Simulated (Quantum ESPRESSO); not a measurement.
A run of Quantum ESPRESSO 7.5:

The input pw.in:

```
&CONTROL
  calculation = 'scf'
  prefix = 'pwscf'
  outdir = './tmp'
  pseudo_dir = './pseudo'
  tprnfor = .true.
  tstress = .true.
  disk_io = 'low'
/
&SYSTEM
  ibrav = 0
  nat = 3
  ntyp = 2
  ecutwfc = 45
  ecutrho = 360
  nbnd = 25
  occupations = 'smearing'
  smearing = 'fd'
  degauss = 0.00367493
/
&ELECTRONS
  conv_thr = 6d-10
  electron_maxstep = 120
  mixing_beta = 0.5
/
ATOMIC_SPECIES
Ge    72.6300 ge_lda_v1.4.uspp.F.UPF
Mg    24.3050 mg_lda_v1.4.uspp.F.UPF
CELL_PARAMETERS bohr
   0.0000000000    6.0263366114    6.0263366114
   6.0263366114    0.0000000000    6.0263366114
   6.0263366114    6.0263366114    0.0000000000
ATOMIC_POSITIONS bohr
Ge     0.0000000000    0.0000000000    0.0000000000
Mg     9.0395049171    9.0395049171    9.0395049171
Mg     3.0131683057    3.0131683057    3.0131683057
K_POINTS automatic
10 10 10 0 0 0
```

scf2.in

```
&CONTROL
  calculation = 'scf'
  prefix = 'pwscf'
  outdir = './tmp'
  pseudo_dir = './pseudo'
  tprnfor = .true.
  tstress = .true.
  disk_io = 'low'
/
&SYSTEM
  ibrav = 0
  nat = 3
  ntyp = 2
  ecutwfc = 45
  ecutrho = 360
  nbnd = 25
  occupations = 'fixed'
/
&ELECTRONS
  conv_thr = 1d-13
  electron_maxstep = 120
  mixing_beta = 0.5
  startingpot = 'file'
  startingwfc = 'file'
/
ATOMIC_SPECIES
Ge    72.6300 ge_lda_v1.4.uspp.F.UPF
Mg    24.3050 mg_lda_v1.4.uspp.F.UPF
CELL_PARAMETERS bohr
   0.0000000000    6.0263366114    6.0263366114
   6.0263366114    0.0000000000    6.0263366114
   6.0263366114    6.0263366114    0.0000000000
ATOMIC_POSITIONS bohr
Ge     0.0000000000    0.0000000000    0.0000000000
Mg     9.0395049171    9.0395049171    9.0395049171
Mg     3.0131683057    3.0131683057    3.0131683057
K_POINTS automatic
10 10 10 0 0 0
```

ph.in

```
dielectric of Mg2Ge
&INPUTPH
  prefix = 'pwscf'
  outdir = './tmp'
  tr2_ph = 1d-18
  fildyn = 'dyn'
  niter_ph = 90
  alpha_mix(1) = 0.7
  epsil = .true.
  trans = .false.
  zeu = .true.
/
0.0000000000 0.0000000000 0.0000000000
```

Potentials or basis: GBRV 1.5 LDA.

Command:

```console
$ OMP_NUM_THREADS=1 pw.x -in pw.in > pw.out
$ OMP_NUM_THREADS=1 pw.x -in scf2.in > scf2.out
$ OMP_NUM_THREADS=1 ph.x -in ph.in > ph.out
```

Hardware: 1 thread of Intel(R) Xeon(R) 6975P-C (Granite Rapids), with other jobs on the host.

Q: How long does it take, and how much memory?

A: Wall time 5.7 min on 1 thread of Intel(R) Xeon(R) 6975P-C (Granite Rapids), on a shared host, peak memory 0.27 GiB. Counts: scf iterations 15, k pools 1, bands 25, k points 47, g dense 50629.
